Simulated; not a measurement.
Runs of the program on Li2S. It takes space group Fm-3m (No. 225, cubic). Conventional cell: a = 5.689 Å, b = 5.689 Å, c = 5.689 Å, α = 90.00°, β = 90.00°, γ = 90.00°. Around S (site symmetry m-3m) lie 8 Li at 2.46 Å. Around Li (site symmetry -43m) lie 4 S at 2.46 Å.

```tsv
task	level	potentials or basis	cell	k mesh	cutoff (eV)	smearing	points for each segment of the path	mesh quality	gap on the mesh (eV)	pressure (GPa)	relaxed volume (Å³/atom)
band structure	PBE	PseudoDojo stringent (PBE files)	as given	8 × 8 × 8	1306	fermi-dirac 0.05 eV	14	not flagged	3.39	0.3	-
band structure	PBE	built-in PAW earlier set	as given	8 × 8 × 8	780	fermi-dirac 0.05 eV	14	not flagged	3.39	0.4	-
relaxation of cell and atoms	revPBE	built-in PAW	relaxed	8 × 8 × 8	420	fermi-dirac 0.05 eV	-	not flagged	3.54	0.0	(b)
band structure	r2SCAN50	built-in PAW	as given	4 × 4 × 4	500	fermi-dirac 0.05 eV	4	coarse	(a)	-	-
relaxation of cell and atoms	LDA	built-in PAW	relaxed	8 × 8 × 8	420	fermi-dirac 0.05 eV	-	not flagged	3.12	0.0	14.38
band structure	PBE	SPMS NC	as given	8 × 8 × 8	707	fermi-dirac 0.05 eV	14	not flagged	3.39	0.5	-
single point	PBE	built-in PAW	as given	8 × 8 × 8	420	gaussian 0.03 eV	-	not flagged	3.39	0.4	-
```

Alike in all rows: no spin polarisation.

Fill in the values left out.

(a) 6.78; (b) 16.04.

Caveats: some runs use coarse meshes; the PAW data sets come from PBE, with cores solved anew for the run's functional, which leaves a small shift of forces and pressure (some runs); the plane-wave basis is chosen anew once the cell has moved, so the energies of steps on either side of that aren't comparable (some runs); the potentials were made for another functional, which shifts forces and pressure (some runs).

A k mesh can miss the band edges.

Not every run made on this cell is shown here.

Wall times with 3 atoms in the input: PBE single point, 0.75 s; LDA cell relaxation, 1.5 s; revPBE cell relaxation, 2.4 s; PBE band structure (3 runs), 3.2 to 6 s each; r2SCAN50 band structure, 76 s. They ran on 2 threads of various Arm Neoverse and Intel Xeon processors. Launch command: `dft run input.yaml --threads 2 --pin off --max-ram 5632MiB --backend cpu --events-out ev --progress --plain --runs-dir out`. Each time covers all that its run computed. The hosts were shared, so the times are rough. The program was a development build.
